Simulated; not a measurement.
Input and command of a calculation (plane waves; scalar-relativistic PAW potentials unless the input names others):

```yaml
crystal:
  lattice:
    - [2.7189056475, 0.0, 0.0]
    - [0.0, 2.7189056475, 0.0]
    - [0.0, 0.0, 3.6295058682]
  atoms:
    - { symbol: Ni, position: [0.0, 0.0, 0.0], spin: 0.79 }
    - { symbol: Pt, position: [0.5, 0.5, 0.5], spin: 0.33 }
basis:
  ecutwfc: "350 eV"
kpoints:
  mp_grid: { grid: [16, 16, 12] }
hamiltonian:
  xc: pbe
scf:
  occupations: { method: gaussian, width: 0.1 }
output:
  forces: true
  eigenvalues: true
  stress: true
magnetization:
  spin_polarized: true
```

```bash
dft run input.yaml --threads 1 --pin off --max-ram 2560MiB --backend cpu --events-out ev --progress --plain --runs-dir out
```

Abridged log:
```
Warning: basis.ecutwfc = 350 eV is below the records' recommended 420 eV, and the density's cutoff is lower with it unless basis.ecutrho_ratio is high enough to keep the records' density cutoff: compare with a run at a higher cutoff
Pseudopotentials: kind: paw
Pseudopotential: Ni, paw, valence charge 18, recommended cutoff 420 eV (normal)
Pseudopotential: Pt, paw, valence charge 18, recommended cutoff 420 eV (normal)
Functional definition: PBE
Crystal: 2 atoms, lattice volume = 26.831 Å³
Basis set: ecut = 350 eV, 387 PW (Γ), exchange–correlation on 36×36×48 points (8 copies of the dense FFT grid, shifted against one another)
Bands: 23, of which v1, the nominal top of the filled ones, is band 18 counted from 1 (17 counted from 0)
Symmetry: 16 space group operations
Space group: P4/mmm (ITA 123), of the structure as read, at distance tolerance 3.0e-5 Å
Magnetic group: BNS 123.339 (UNI 999), of the structure as read, at distance tolerance 3.0e-5 Å
k-points: 315 of 3072
Initial density: superposition of atomic densities (chi_scale 0.1, normalization cell)
Starting moments: Σ|m| = 1.12 μB on 2 of 2 sites
Initial wavefunctions: pseudopotential atomic-orbital guess
Functional: x = pbe(κ = 0.804, μ = 0.21951497), c = pbe(β = 0.06672455)
SCF iter   1: F=—  HF=-18361.941712 eV  |F-HF|=—  |Δ(HF+E_count)|=         —  Δρ=4.79e-2 (↑4.79e-2 ↓4.79e-2) dr2=2.43e0  dr2_m=1.26e-1  M=1.209 μB ∫|m|=1.243 μB  β_m=0.30  ethr=3.10e-3  ⟨swp⟩=4.0  Hψ=52295  notcnv=0
Mixer restart at iter 1: flushing history
SCF iter   2: F=—  HF=-18362.288906 eV  |F-HF|=—  |Δ(HF+E_count)|=   3.47e-1  Δρ=3.65e-2 (↑3.37e-2 ↓3.65e-2) dr2=1.68e0  dr2_m=1.69e-2  M=1.114 μB ∫|m|=1.160 μB  β_m=0.57  ethr=3.10e-3  ⟨swp⟩=2.0  Hψ=22170  notcnv=0  defer=279
SCF iter   3: F=—  HF=-18363.588066 eV  |F-HF|=—  |Δ(HF+E_count)|=    1.30e0  Δρ=1.05e-1 (↑4.26e-2 ↓1.05e-1) dr2=4.60e0  dr2_m=2.72e-1  M=1.322 μB ∫|m|=1.412 μB  β_m=0.42  ethr=3.10e-3  ⟨swp⟩=3.5  Hψ=31037  notcnv=0  defer=279  recentre
SCF iter   4: F=—  HF=-18362.877777 eV  |F-HF|=—  |Δ(HF+E_count)|=   7.10e-1  Δρ=1.43e-2 (↑8.35e-3 ↓1.43e-2) dr2=9.23e-2  dr2_m=4.74e-3  M=1.070 μB ∫|m|=1.150 μB  β_m=0.45  ethr=3.10e-3  ⟨swp⟩=2.2  Hψ=26759  notcnv=0  defer=284
SCF iter   5: F=—  HF=-18362.893317 eV  |F-HF|=—  |Δ(HF+E_count)|=   1.55e-2  Δρ=3.28e-3 (↑2.89e-3 ↓3.28e-3) dr2=3.40e-3  dr2_m=8.21e-4  M=1.098 μB ∫|m|=1.185 μB  β_m=0.59  ethr=2.56e-4  ⟨swp⟩=2.0  Hψ=21914  notcnv=0  defer=292
SCF iter   6: F=—  HF=-18362.910112 eV  |F-HF|=—  |Δ(HF+E_count)|=   1.68e-2  Δρ=2.89e-3 (↑5.74e-4 ↓2.89e-3) dr2=1.67e-3  dr2_m=5.09e-4  M=1.083 μB ∫|m|=1.178 μB  β_m=0.79  ethr=9.43e-6  ⟨swp⟩=2.0  Hψ=22273  notcnv=0  defer=294
SCF iter   7: F=—  HF=-18362.911127 eV  |F-HF|=—  |Δ(HF+E_count)|=   1.02e-3  Δρ=2.05e-3 (↑2.91e-4 ↓2.05e-3) dr2=1.11e-3  dr2_m=2.32e-4  M=1.078 μB ∫|m|=1.176 μB  β_m=0.90  ethr=4.64e-6  ⟨swp⟩=2.1  Hψ=17435  notcnv=0  defer=294
SCF iter   8: F=—  HF=-18362.911304 eV  |F-HF|=—  |Δ(HF+E_count)|=   1.76e-4  Δρ=7.98e-4 (↑2.19e-4 ↓7.98e-4) dr2=1.66e-4  dr2_m=4.99e-5  M=1.076 μB ∫|m|=1.174 μB  β_m=0.95  ethr=3.10e-6  ⟨swp⟩=1.9  Hψ=16322  notcnv=0  defer=294
SCF iter   9: F=—  HF=-18362.911298 eV  |F-HF|=—  |Δ(HF+E_count)|=   5.08e-6  Δρ=3.79e-5 (↑3.47e-5 ↓3.79e-5) dr2=4.55e-7  dr2_m=1.60e-7  M=1.077 μB ∫|m|=1.175 μB  β_m=0.91  ethr=4.62e-7  ⟨swp⟩=2.0  Hψ=17480  notcnv=0  defer=294
SCF iter  10: F=—  HF=-18362.911271 eV  |F-HF|=—  |Δ(HF+E_count)|=   2.79e-5  Δρ=1.96e-5 (↑1.53e-5 ↓1.96e-5) dr2=1.71e-7  dr2_m=8.51e-9  M=1.077 μB ∫|m|=1.175 μB  β_m=0.95  ethr=1.27e-9  ⟨swp⟩=2.1  Hψ=23460  notcnv=0  defer=294
SCF iter  11: F=—  HF=-18362.911271 eV  |F-HF|=—  |Δ(HF+E_count)|=   5.93e-9  Δρ=5.19e-6 (↑4.79e-6 ↓5.19e-6) dr2=1.77e-8  dr2_m=1.30e-9  M=1.077 μB ∫|m|=1.175 μB  β_m=0.84  ethr=4.74e-10  ⟨swp⟩=2.5  Hψ=22577  notcnv=0  defer=294
SCF iter  12: F=-18362.911270 eV  HF=-18362.911271 eV  |F-HF|=3.89e-8  |Δ(HF+E_count)|=  1.46e-11  Δρ=1.04e-5 (↑2.71e-6 ↓1.04e-5) dr2=4.28e-8  dr2_m=3.89e-9  M=1.077 μB ∫|m|=1.175 μB  ethr=4.91e-11  ⟨swp⟩=4.1  Hψ=49456  notcnv=0
SCF 1 converged in 12 iterations: F = -18362.911270 eV  dr2 = 4.28e-8
SCF converged after 12 iterations
Magnetization: 1.0773 μB (18.5387 up, 17.4613 down)
Absolute magnetization: 1.1758 μB (∫|ρ↑−ρ↓|, with the PAW one-centre terms)
Spin contamination: 0.0123 ħ² per cell (⟨S²⟩ above its minimum at these occupations)
Per-site moments (μB) at R_I (Å): [(0.76258219, 1.09055764), (0.35468462, 1.09055764)]
Free energy (F): -18362.911270 eV
Harris-Foulkes:  -18362.911271 eV  (|F-HF|=3.89e-8)
Internal energy: -18362.896619 eV  (E = F + TS)
E sigma→0 (E₀):  -18362.903945 eV
Entropy (-TS):   -0.014652 eV (-7.326 meV/atom)
Fermi energy:    20.325415 eV
--- Forces (eV/Å), atoms counted from 1 ---
  atom   1  Ni     0.00000000     0.00000000     0.00000000
  atom   2  Pt     0.00000000     0.00000000     0.00000000
--- Stress (GPa, compression-positive) ---
       -0.014878       0.000000       0.000000
        0.000000      -0.014878       0.000000
        0.000000       0.000000      -0.008073
  P = ⅓ Tr σ = -0.0126 GPa (-0.126 kbar)
```

Apart from outputs, empty bands and the relaxation, which only the reference makes, the input differs from a reference run on usual settings in basis.ecutwfc: 420 → "350 eV". The reference, at the same geometry, ended its own course with pressure 0.01 GPa, largest force 0.000 eV/Å, no gap on the mesh. This run converged in 12 SCF iterations with an energy at zero smearing 10.49 meV/atom above the reference's, pressure -0.01 GPa, largest force 0.000 eV/Å, no gap on the mesh. Its cutoff is looser than usual, and the result moved.

Time: 23 s on 1 thread of Arm Neoverse V2 (shared host), peak memory 0.51 GiB.